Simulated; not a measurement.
## Quadrupolar parameters in NbTlWO₆

The cell is a computed structure from the Materials Project (it need not be an observed phase).

Space group Imma (No. 74); a = 7.4021, b = 7.4717, c = 10.5480 Å.

```
site  Wyckoff  site symmetry       x       y       z
  Nb       4b          2/m..  0.0000  0.5000  0.5000
  Tl       4e            mm2  0.5000  0.7500  0.3737
   W       4c          .2/m.  0.2500  0.2500  0.2500
  O7       4e            mm2  0.5000  0.2500  0.3092
  O8       4e            mm2  0.0000  0.7500  0.4353
  O9      16j              1  0.6909  0.4331  0.1273
```

One atom of each set is listed; the run and its k-mesh use a cell of 18 atoms with edges of 7.45, 7.45, 7.45 Å.

The numbers come from a DFT calculation (PBE, plane waves and PAW, scalar-relativistic, 420 eV cutoff, Γ-centred 5×5×5 k-points, Fermi–Dirac smearing 0.02 eV).

Conventions: |V_zz| ≥ |V_yy| ≥ |V_xx|, η = (V_xx − V_yy)/V_zz, C_Q = eQV_zz/h.

⁹³Nb: I = 9/2, Q = -320.0 mb; ¹⁷O: I = 5/2, Q = -25.58 mb. Q values from Pyykkö, Mol. Phys. 116, 1328 (2018).

| site | atoms | first shell | V_xx, V_yy, V_zz (10²¹ V/m²) | η | C_Q (MHz) |
| --- | --- | --- | --- | --- | --- |
| Nb | 2 | 6 O at 1.99–2.01 Å | 1.39, 3.72, -5.11 | 0.46 | 39.6 |
| Tl | 2 | 18 O at 3.26–3.80 Å | -0.055, -0.23, 0.28 | 0.61 | – |
| W | 2 | 6 O at 1.93–1.95 Å | -3.78, -8.44, 12.22 | 0.38 | – |
| O7 | 2 | 2 W at 1.95 Å, angle 143°; also 1 Tl at 3.34 Å | -1.49, -1.83, 3.33 | 0.10 | -2.06 |
| O8 | 2 | 2 Nb at 1.99 Å, angle 140°; also 1 Tl at 3.26 Å | -0.015, -0.024, 0.039 | 0.25 | -0.024 |
| O9 | 8 | 1 W at 1.93 Å, 1 Nb at 2.01 Å, angle 141°; also 1 Tl at 3.29 Å | 0.16, 1.54, -1.70 | 0.82 | 1.05 |

At O7 V_zz runs parallel to the line that joins its two neighbours (within 1°).

Tl, W have no stable isotope with a ground-state quadrupole moment in the table, so no C_Q is given.

At this cell the principal stresses reach 5 GPa in size with PBE, which can matter for small gradients. The largest force is 0.4 eV/Å, so the atoms aren't at the calculated equilibrium and relaxing them would move these values. Spin–orbit coupling is left out, which by the program's warning shifts gradients at and beside heavy atoms such as Tl by some per cent, and by up to a factor of two.

Hardware: 1 thread of Arm Neoverse V1 (aarch64; 8 cores open to the job, memory cap 2.5 GiB, no GPU), a shared host with a load of 0.3 a core. Wall time 78 s, CPU time 78 s, peak memory 0.96 GiB.
